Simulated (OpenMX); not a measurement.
# ScB2 (P6/mmm) in OpenMX: reference runs

How does ScB2 come out in PBE? The cell is run as given and disturbed.

Everything below comes from runs of OpenMX 3.8.5. Logs are shortened: lines on timing, memory, paths and dates and some standing lists are left out, and cuts for length are marked.

## (1) The structure

Symmetry: P6/mmm, No. 191, hexagonal system. Conventional cell: a = 3.150 Å, b = 3.150 Å, c = 3.520 Å, α = 90.00°, β = 90.00°, γ = 120.00°. Around Sc (site symmetry 6/mmm) lie 12 B at 2.53 Å. Around B (site symmetry -6m2) lie 3 B at 1.82 Å.

## (2) Single point, PBE

Contents of ScB2.dat:

```
System.CurrrentDirectory             ./
System.Name                          ScB2
DATA.PATH                            ./DFT_DATA13
level.of.stdout                      1
level.of.fileout                     0
Species.Number                       2
<Definition.of.Atomic.Species
  Sc  Sc7.0-s3p2d2           Sc_PBE13
  B   B7.0-s2p2d1            B_PBE13
Definition.of.Atomic.Species>

Atoms.Number                         3
Atoms.SpeciesAndCoordinates.Unit     FRAC
<Atoms.SpeciesAndCoordinates
    1  Sc    0.0000000000    0.0000000000    0.0000000000   5.500  5.500
    2  B     0.6666666667    0.3333333333    0.5000000000   1.500  1.500
    3  B     0.3333333333    0.6666666667    0.5000000000   1.500  1.500
Atoms.SpeciesAndCoordinates>

Atoms.UnitVectors.Unit               Ang
<Atoms.UnitVectors
     3.1500000000    0.0000000000    0.0000000000
    -1.5750000000    2.7279800219    0.0000000000
     0.0000000000    0.0000000000    3.5200000000
Atoms.UnitVectors>

scf.XcType                           GGA-PBE
scf.SpinPolarization                 off
scf.ElectronicTemperature            580.226
scf.energycutoff                     400.0
scf.maxIter                          100
scf.EigenvalueSolver                 band
scf.Kgrid                            11 11 9
scf.Mixing.Type                      rmm-diisk
scf.Init.Mixing.Weight               0.05
scf.Min.Mixing.Weight                0.001
scf.Max.Mixing.Weight                0.3
scf.Mixing.History                   25
scf.Mixing.StartPulay                8
scf.criterion                        1.0e-8
scf.stress.tensor                    on
MD.Type                              nomd
```

Potentials or basis: OpenMX 2013 PBE set, Sc7.0-s3p2d2, B7.0-s2p2d1, grid cutoff 400 Ry.

Run with:

```console
$ openmx ScB2.dat -nt 1 > ScB2.std
```

ScB2.out:

```text
Required cutoff energy (Ryd) for 3D-grids = 400.0000
      Used cutoff energy (Ryd) for 3D-grids = 380.2942, 380.2942, 393.4734
  Num. of grids of a-, b-, and c-axes = 32, 32, 42

  Num.Grid1.    32
  Num.Grid2.    32
  Num.Grid3.    42

  Cell_Volume =    204.122514727985 (Bohr^3)
  GridVol     =      0.004746152221 (Bohr^3)
  Cell vectors (bohr) of the grid cell (gtv)
    gtv_a =  0.186019902001,  0.000000000000,  0.000000000000
    gtv_b = -0.093009951000,  0.161097960741,  0.000000000000
    gtv_c =  0.000000000000,  0.000000000000,  0.158377035233
    |gtv_a| =  0.186019902001
    |gtv_b| =  0.186019902000
    |gtv_c| =  0.158377035233

***********************************************************

***********************************************************
                  SCF history at MD= 1
***********************************************************

   SCF=   1  NormRD=  1.000000000000  Uele= -15.618626464918
   SCF=   2  NormRD=  1.259834284901  Uele= -15.667087805208
   SCF=   3  NormRD=  1.209022792357  Uele= -15.680672406340
   SCF=   4  NormRD=  0.591342390528  Uele= -15.849553649860
   SCF=   5  NormRD=  0.282356410123  Uele= -15.918414160200
   SCF=   6  NormRD=  0.184101868198  Uele= -15.909797996920
   SCF=   7  NormRD=  0.124412544129  Uele= -15.893348202555
   SCF=   8  NormRD=  0.084680530935  Uele= -15.881122584495
   SCF=   9  NormRD=  0.007003164417  Uele= -15.857768996189
   SCF=  10  NormRD=  0.006795940396  Uele= -15.862013017378
   SCF=  11  NormRD=  0.000183988562  Uele= -15.859827080853
   SCF=  12  NormRD=  0.000019176049  Uele= -15.859829319877
   SCF=  13  NormRD=  0.000000772539  Uele= -15.859828272878
   SCF=  14  NormRD=  0.000000073513  Uele= -15.859828396439
   SCF=  15  NormRD=  0.000000015276  Uele= -15.859828375505
   SCF=  16  NormRD=  0.000000000919  Uele= -15.859828374096

***********************************************************
        Total energy (Hartree) at MD = 1
***********************************************************

  Uele.        -15.859828374096

  Ukin.         21.965977546833
  UH0.        -896.315136954792
  UH1.           0.023699497559
  Una.         -30.304425079431
  Unl.           3.885583629916
  Uxc0.         -4.693796734069
  Uxc1.         -4.693796734069
  Ucore.       856.915652020594
  Uhub.          0.000000000000
  Ucs.           0.000000000000
  Uzs.           0.000000000000
  Uzo.           0.000000000000
  Uef.           0.000000000000
  UvdW           0.000000000000
  Utot.        -53.216242807459

  Note:
[... 19 lines left out ...]
  (see also PRB 72, 045121(2005) for the energy contributions)

  Chemical potential (Hartree)      -0.289258764827

***********************************************************
           Eigenvalues (Hartree) of SCF KS-eq.
***********************************************************

   Chemical Potential (Hatree) =  -0.28925876482740
   Number of States            =  16.99999999999998
   Eigenvalues
              Up-spin           Down-spin

   kloop=0
   k1=  -0.45454 k2=  -0.45455 k3=  -0.44444

    1   -2.06238658309374  -2.06238658309374
    2   -1.28965069026193  -1.28965069026193
    3   -1.28572539437106  -1.28572539437106
    4   -1.27671448101975  -1.27671448101975
    5   -0.58977035910206  -0.58977035910206
    6   -0.51901089768395  -0.51901089768395
    7   -0.40701264827059  -0.40701264827059
    8   -0.36272408609702  -0.36272408609702
    9   -0.35252841583734  -0.35252841583734
   10   -0.13530189346107  -0.13530189346107
   11   -0.09938645327225  -0.09938645327225
   12   -0.08202320857167  -0.08202320857167
   13   -0.07164940768245  -0.07164940768245
   14   -0.04292599318911  -0.04292599318911
   15   -0.01837912414821  -0.01837912414821
   [... 30 higher levels ...]

   kloop=1
   k1=  -0.45454 k2=  -0.45455 k3=  -0.33333

    1   -2.06244000614552  -2.06244000614552
    2   -1.28988608405994  -1.28988608405994
    3   -1.28464966785572  -1.28464966785572
    4   -1.27701257775467  -1.27701257775467
    5   -0.58563195993736  -0.58563195993736
    6   -0.53158093382614  -0.53158093382614
    7   -0.40333901702410  -0.40333901702410
    8   -0.35354148006144  -0.35354148006144
    9   -0.34441431925649  -0.34441431925649
   10   -0.15461693816085  -0.15461693816085
   11   -0.10557512195650  -0.10557512195650
   12   -0.09898366973617  -0.09898366973617
   13   -0.06107551879108  -0.06107551879108
   14   -0.05294335693518  -0.05294335693518
   15    0.00756260185453   0.00756260185453
   [... 30 higher levels ...]

   [... 542 further k-points ...]

   kloop=544
   k1=   0.00000 k2=  -0.00000 k3=   0.00000

    1   -2.06521742425233  -2.06521742425233
    2   -1.28445903056366  -1.28445903056366
    3   -1.27230025978869  -1.27230025978869
    4   -1.27227110564931  -1.27227110564931
    5   -0.71704109267231  -0.71704109267231
    6   -0.34818426159108  -0.34818426159108
    7   -0.32450546354825  -0.32450546354825
    8   -0.32429533202827  -0.32429533202827
    9   -0.30691435422652  -0.30691435422652
   10   -0.14253264820591  -0.14253264820591
   11   -0.14245221400780  -0.14245221400780
   12   -0.11375163876107  -0.11375163876107
   13   -0.11335574902246  -0.11335574902246
   14   -0.04604285738084  -0.04604285738084
   15   -0.04603629654694  -0.04603629654694
   [... 30 higher levels ...]

***********************************************************
                   Mulliken populations
***********************************************************

  Total spin moment (muB)   0.000000000

                    Up spin      Down spin     Sum           Diff
      1   Sc      5.567340496  5.567340496  11.134680992   0.000000000
      2    B      1.466329752  1.466329752   2.932659504   0.000000000
      3    B      1.466329752  1.466329752   2.932659504   0.000000000

 Sum of MulP: up   =     8.50000 down          =     8.50000
              total=    17.00000 ideal(neutral)=    17.00000

  Decomposed Mulliken populations

    1   Sc          Up spin      Down spin     Sum           Diff
            multiple
  s           0    1.003888161  1.003888161   2.007776322   0.000000000
   sum over m      1.003888161  1.003888161   2.007776322   0.000000000
  s           1    0.241011664  0.241011664   0.482023327   0.000000000
   sum over m      0.241011664  0.241011664   0.482023327   0.000000000
  s           2    0.010754134  0.010754134   0.021508268   0.000000000
   sum over m      0.010754134  0.010754134   0.021508268   0.000000000
   sum over m+mul  1.255653959  1.255653959   2.511307917   0.000000000
  px          0    1.001955814  1.001955814   2.003911628   0.000000000
  py          0    1.001976725  1.001976725   2.003953450   0.000000000
  pz          0    1.003101623  1.003101623   2.006203247   0.000000000
   sum over m      3.007034162  3.007034162   6.014068324   0.000000000
  px          1    0.113594314  0.113594314   0.227188628   0.000000000
  py          1    0.113735583  0.113735583   0.227471166   0.000000000
  pz          1    0.148669017  0.148669017   0.297338034   0.000000000
   sum over m      0.375998914  0.375998914   0.751997828   0.000000000
   sum over m+mul  3.383033076  3.383033076   6.766066153   0.000000000
  d3z^2-r^2   0    0.111826677  0.111826677   0.223653354   0.000000000
  dx^2-y^2    0    0.180586701  0.180586701   0.361173402   0.000000000
  dxy         0    0.181128257  0.181128257   0.362256515   0.000000000
  dxz         0    0.207267670  0.207267670   0.414535340   0.000000000
  dyz         0    0.207242904  0.207242904   0.414485808   0.000000000
   sum over m      0.888052209  0.888052209   1.776104419   0.000000000
  d3z^2-r^2   1    0.003074301  0.003074301   0.006148602   0.000000000
  dx^2-y^2    1    0.006088543  0.006088543   0.012177086   0.000000000
  dxy         1    0.006128069  0.006128069   0.012256137   0.000000000
  dxz         1    0.012654911  0.012654911   0.025309821   0.000000000
  dyz         1    0.012655429  0.012655429   0.025310857   0.000000000
   sum over m      0.040601252  0.040601252   0.081202504   0.000000000
   sum over m+mul  0.928653461  0.928653461   1.857306923   0.000000000

    2    B          Up spin      Down spin     Sum           Diff
            multiple
  s           0    0.426391687  0.426391687   0.852783374   0.000000000
   sum over m      0.426391687  0.426391687   0.852783374   0.000000000
  s           1   -0.003237767 -0.003237767  -0.006475533   0.000000000
   sum over m     -0.003237767 -0.003237767  -0.006475533   0.000000000
   sum over m+mul  0.423153920  0.423153920   0.846307841   0.000000000
  px          0    0.354695271  0.354695271   0.709390541   0.000000000
  py          0    0.354515703  0.354515703   0.709031407   0.000000000
  pz          0    0.321956604  0.321956604   0.643913208   0.000000000
   sum over m      1.031167578  1.031167578   2.062335156   0.000000000
  px          1   -0.010058348 -0.010058348  -0.020116695   0.000000000
  py          1   -0.010108519 -0.010108519  -0.020217038   0.000000000
  pz          1   -0.016965208 -0.016965208  -0.033930417   0.000000000
   sum over m     -0.037132075 -0.037132075  -0.074264150   0.000000000
   sum over m+mul  0.994035503  0.994035503   1.988071006   0.000000000
  d3z^2-r^2   0    0.005843266  0.005843266   0.011686532   0.000000000
  dx^2-y^2    0    0.013154256  0.013154256   0.026308512   0.000000000
  dxy         0    0.013154271  0.013154271   0.026308541   0.000000000
  dxz         0    0.008496735  0.008496735   0.016993470   0.000000000
  dyz         0    0.008491802  0.008491802   0.016983603   0.000000000
   sum over m      0.049140329  0.049140329   0.098280657   0.000000000
   sum over m+mul  0.049140329  0.049140329   0.098280657   0.000000000

    3    B          Up spin      Down spin     Sum           Diff
            multiple
  s           0    0.426391687  0.426391687   0.852783374   0.000000000
   sum over m      0.426391687  0.426391687   0.852783374   0.000000000
  s           1   -0.003237767 -0.003237767  -0.006475533   0.000000000
   sum over m     -0.003237767 -0.003237767  -0.006475533   0.000000000
   sum over m+mul  0.423153920  0.423153920   0.846307841   0.000000000
  px          0    0.354695271  0.354695271   0.709390541   0.000000000
  py          0    0.354515703  0.354515703   0.709031407   0.000000000
  pz          0    0.321956604  0.321956604   0.643913208   0.000000000
   sum over m      1.031167578  1.031167578   2.062335156   0.000000000
  px          1   -0.010058348 -0.010058348  -0.020116695   0.000000000
  py          1   -0.010108519 -0.010108519  -0.020217038   0.000000000
  pz          1   -0.016965208 -0.016965208  -0.033930417   0.000000000
   sum over m     -0.037132075 -0.037132075  -0.074264150   0.000000000
   sum over m+mul  0.994035503  0.994035503   1.988071006   0.000000000
  d3z^2-r^2   0    0.005843266  0.005843266   0.011686532   0.000000000
  dx^2-y^2    0    0.013154256  0.013154256   0.026308512   0.000000000
  dxy         0    0.013154271  0.013154271   0.026308541   0.000000000
  dxz         0    0.008496735  0.008496735   0.016993470   0.000000000
  dyz         0    0.008491802  0.008491802   0.016983603   0.000000000
   sum over m      0.049140329  0.049140329   0.098280657   0.000000000
   sum over m+mul  0.049140329  0.049140329   0.098280657   0.000000000

***********************************************************
       xyz-coordinates (Ang) and forces (Hartree/Bohr)
***********************************************************

<coordinates.forces
  3
    1    Sc     0.00000   0.00000   0.00000   0.000000000047  0.000000000000  0.000000000000
    2     B     1.57500   0.90933   1.76000   0.000015640548  0.000140229667 -0.000000001438
    3     B    -0.00000   1.81865   1.76000  -0.000015640595 -0.000140229667  0.000000001438
coordinates.forces>

***********************************************************
       Fractional coordinates of the final structure
***********************************************************

     1     Sc     0.00000000000000   0.00000000000000   0.00000000000000
     2      B     0.66666666670000   0.33333333330000   0.50000000000000
     3      B     0.33333333330000   0.66666666670000   0.50000000000000
```

Run time: 2.8 min. Hardware: 1 thread of Arm Neoverse V2, shared host; peak memory 0.87 GiB.

Results:

```
Free energy            : -1448.0948 eV
Pressure               : -0.8 GPa
Largest force          : 0.007 eV/Å
Band gap on the k mesh : none (metal or under the smearing width)
```

Forces in eV/Å, atoms in the order of the input:
```
Sc   0.000  0.000  0.000
B    0.001  0.007  0.000
B   -0.001 -0.007  0.000
```

Levels at points of the mesh, in eV from the Fermi level:
| k point | band 4 | band 5 | band 6 | band 7 | band 8 | band 9 | band 10 | band 11 | band 12 | band 13 |
| --- | --- | --- | --- | --- | --- | --- | --- | --- | --- | --- |
| (0.00, 0.00, 0.00) | -26.75 | -11.64 | -1.60 | -0.96 | -0.95 | -0.48 | 3.99 | 3.99 | 4.78 | 4.79 |

Caveat: the basis of atomic orbitals isn't converged, which shifts pressures, moduli and gaps.

(Continued in part 2 of 2.)
